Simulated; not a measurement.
# HgBr under strain

These are results of DFT PBEsol, scalar-relativistic, plane waves, PAW, not measurements. Settings: 420 eV cutoff, 6×6×4 k-mesh, Gaussian smearing of 0.02 eV, no spin polarisation.

Reference structure (relaxed):

```yaml
crystal:
  lattice:
    - [4.60905, 0.00000, 0.00000]
    - [0.00000, 4.60905, 0.00000]
    - [0.00000, 0.00000, 11.17778]
  atoms:
    - { symbol: Hg, position: [0.00000, 0.00000, 0.11540] }
    - { symbol: Hg, position: [0.50000, 0.50000, 0.38460] }
    - { symbol: Hg, position: [0.50000, 0.50000, 0.61540] }
    - { symbol: Hg, position: [0.00000, 0.00000, 0.88460] }
    - { symbol: Br, position: [0.00000, 0.00000, 0.34493] }
    - { symbol: Br, position: [0.50000, 0.50000, 0.15507] }
    - { symbol: Br, position: [0.50000, 0.50000, 0.84493] }
    - { symbol: Br, position: [0.00000, 0.00000, 0.65507] }
```

Deformation: uniaxial strain along a, with the lengths of b and c and the atoms relaxed and the angles held, all within the symmetry that the strain leaves. Energies are extrapolated to zero smearing. Gaps are Kohn–Sham gaps over the whole zone.

Spin-orbit coupling is left out, which matters for the bands and energies of heavy elements.

| strain (%) | ΔE (meV/atom) | a (Å) | b (Å) | c (Å) | gap (eV) |
| --- | --- | --- | --- | --- | --- |
| -3.0 | 0.4 | 4.471 | 4.731 | 11.180 | 1.75 |
| -2.0 | 0.2 | 4.517 | 4.692 | 11.179 | 1.77 |
| -1.0 | 0.0 | 4.563 | 4.653 | 11.177 | 1.80 |
| +0.0 | 0.0 | 4.609 | 4.609 | 11.178 | 1.81 |
| +1.0 | 0.0 | 4.655 | 4.575 | 11.170 | 1.81 |
| +2.0 | 0.2 | 4.701 | 4.536 | 11.167 | 1.81 |

Problem. What stiffness (1/V) d²E/dε² at zero strain does a cubic fit over all points give?

Solution. A cubic fit gives (1/V) d²E/dε² = 5 GPa at zero strain (Young's modulus along this axis, angles held).

Problem. How does the free axis b answer a small strain?

Solution. Between the innermost points its strain is -0.84 times the applied one.

Problem. How fast does the gap move with strain on either side?

Solution. 18 meV per percent on the compressed side and 0 meV per percent on the stretched side.

Timing: 12 of the runs behind this (inputs of 8 atoms) took 20 s to 6.4 min of wall time each (median 3.6 min), on one thread of Arm Neoverse V1. Of these: PBEsol single point, 20 s; PBEsol cell relaxation (5 runs), 4.4 to 6.4 min each. Launch command: `dft run input.yaml --threads 1 --pin off --max-ram 2560MiB --backend cpu --events-out ev --progress --plain --runs-dir out`. Each time covers all that its run computed. The hosts were shared, so the times are rough. The program was a development build.
